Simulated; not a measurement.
SrTiO3 on a mismatched substrate

Theory: DFT r2SCAN+U, scalar-relativistic, plane waves, PAW. Run with 500 eV cutoff, 6×6×6 k-mesh, Gaussian smearing of 0.02 eV, no spin polarisation, U_eff Ti 4.0 eV on d shells.

Reference structure (relaxed):

```
Sr Ti O
1.0
     3.91771    0.00000    0.00000
     0.00000    3.91771    0.00000
     0.00000    0.00000    3.91771
Sr Ti O
1 1 3
Cartesian
  0.0000 0.0000 0.0000
  1.9589 1.9589 1.9589
  1.9589 0.0000 1.9589
  1.9589 1.9589 0.0000
  0.0000 1.9589 1.9589
```

The a-b plane is strained alike in both directions, as on a substrate, while c and the atoms relax within the symmetry that the strain leaves. Stress is positive in compression; energies are free energies at the smearing used, per atom.

```csv
strain (%),c (Å),σ in plane (GPa),ΔE (meV/atom)
-4.5,4.0414,22.52,69.25
-3.0,3.9972,13.77,29.18
-1.5,3.9561,6.34,6.95
+0.0,3.9177,0.04,0.00
+1.5,3.8836,-5.35,6.17
+3.0,3.8523,-9.93,23.68
+4.5,3.8241,-13.83,50.99
```

Get the biaxial modulus twice, from the stresses and from the energies of the innermost pair.

From stress: M = −Δσ/Δε = (6.34 − (-5.35)) / 0.030 = 390 GPa. Two in-plane directions each store σε/2, so the energy density is Mε²: M = (mean ΔE)/(V ε²) = 6.56 meV / (12.026 Å³ × 0.015²) × 0.16022 GPa Å³/meV = 389 GPa. The two agree.

How well does Mε², with M from the stresses, predict the outermost points?

59.2 meV predicted against 69.2 computed at -4.5 %; 59.2 meV predicted against 51.0 computed at +4.5 %. Compression costs more than stretching, the usual sign of bonds that stiffen as they shorten.

How does c respond, and up to what thickness can a film with 1 % or 2 % misfit stay coherent on a thick substrate?

c answers with ε_c = −0.62 ε. In an isotropic solid that ratio is 2ν/(1 − ν), so ν = r/(2 + r) = 0.24. A film of thickness h stores Mε²h per area, 39.0 mJ/m² per nm at 1 %. The Matthews–Blakeslee balance for pure edge misfit dislocations, h = b/(8πf(1 + ν)) × (ln(h/b) + 1), with b taken as the in-plane vector a = 3.92 Å, solved by iteration, gives 4.3 nm at f = 1 % and 1.5 nm at 2 %. This is an isotropic estimate in which the moduli cancel; the real Burgers vector, glide system, anisotropy and slow kinetics can shift it by a factor of a few, mostly upward.

Symmetry holds off the tilts and polar distortions that many cubic perovskites undergo.

Time and hardware: 14 of the runs behind this (inputs of 5 atoms) needed 7.3 s to 2 min of wall time each (median 67 s), on one thread of Intel Xeon Platinum 8259CL (Skylake/Cascade Lake) or Intel Xeon at 2.5 GHz (Skylake/Cascade Lake). Among them: r2SCAN+U single point, 7.3 s; r2SCAN+U cell relaxation (6 runs), 94 s to 2 min each. Launch command: `dft run input.yaml --threads 1 --pin off --max-ram 2560MiB --backend cpu --events-out ev --progress --plain --runs-dir out`. This isn't a like-for-like benchmark. The hosts were shared, so the times are rough. The program was a development build.
